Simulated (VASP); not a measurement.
**PtAu: single point with PBE**

PtAu, a slab with vacuum:

```xyz
6
Lattice="2.8193 0.0000 0.0000 -1.4096 2.4416 0.0000 0.0000 0.0000 26.8835" Properties=species:S:1:pos:R:3 pbc="T T T"
Pt    0.0000    1.6277    7.5000
Pt    0.0000    0.0000   12.2534
Pt    1.4096    0.8139   17.0068
Au    1.4096    0.8139    9.8767
Au    0.0000    1.6277   14.6301
Au    0.0000    0.0000   19.3835
```

The cell isn't the ideal one: the (0 0 1) slab of PtAu, cut from the database cell, not relaxed.

- Program: VASP 6.6.1
- Task: single point
- Functional: PBE
- Potentials or basis: VASP PAW PBE potentials, release 64 (Pt, Au)
- Cutoff: 520 eV
- k mesh: 11 × 11 × 1
- Occupations: fermi-dirac, width 0.05 eV
- Spin: no spin polarisation
- Dipole correction: yes
- Further INCAR settings: ALGO = Normal; EDIFF = 1e-07; NBANDS = 40

```
Largest force          : 0.252 eV/Å
Band gap on the k mesh : none (metal or under the smearing width)
```

Forces on the atoms (eV/Å):
```
Pt   0.000  0.000 -0.098
Pt   0.000  0.000  0.055
Pt   0.000  0.000 -0.136
Au   0.000  0.000 -0.011
Au   0.000  0.000 -0.062
Au   0.000  0.000  0.252
```

Levels at points of the mesh, in eV from the Fermi level:
| k point | band 28 | band 29 | band 30 | band 31 | band 32 | band 33 | band 34 | band 35 | band 36 | band 37 |
| --- | --- | --- | --- | --- | --- | --- | --- | --- | --- | --- |
| (0.00, 0.00, 0.00) | -1.92 | -1.92 | -0.64 | -0.64 | -0.36 | -0.36 | -0.14 | -0.14 | -0.14 | 0.48 |

It took 4.5 min on 1 thread of AMD EPYC 7R13 Processor (Zen 3), with other jobs on the host, peak memory 0.35 GiB.

The run has no spin-orbit coupling, so splittings on Au, Pt are missing.
